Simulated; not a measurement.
# GaSe: equation of state with LDA

GaSe:

```xyz
4
Lattice="1.8871 1.0895 8.7047 -1.8871 1.0895 8.7047 0.0000 -2.1790 8.7047" Properties=species:S:1:pos:R:3 pbc="T T T"
Se    0.0000    0.0000   15.0411
Se    0.0000    0.0000   19.7859
Ga    0.0000    0.0000   24.9008
Ga    0.0000    0.0000    1.2225
```

Measurements of this composition are mostly on another form, of space group No. 187.

```
Program             : unnamed code
Task                : equation of state
Functional          : LDA
Potentials or basis : all-electron LAPW, scalar-relativistic
Basis error allowed : 0.002 eV/atom
k mesh              : 8 × 8 × 8
Occupations         : fermi-dirac, width 0.05 eV
Spin                : no spin polarisation
```

- Equilibrium volume: 25.73 Å³/atom
- Bulk modulus at fixed shape and positions: 58 GPa
- Pressure derivative of the bulk modulus: 4.6

Energy against volume, from the lowest point:
```tsv
volume (Å³/atom)	energy (meV/atom)
25.235	1.79
25.772	0.00
26.308	2.25
26.845	8.10
27.382	17.15
27.919	29.05
28.456	43.48
```

All runs of the series together: 14 min on 2 threads of Intel(R) Xeon(R) Processor @ 2.50GHz (Skylake/Cascade Lake), with other jobs on the host.

Caveat: the cell was scaled at fixed shape and fractional positions, which overstates the stiffness of a crystal with free parameters, most of all of layers and chains.
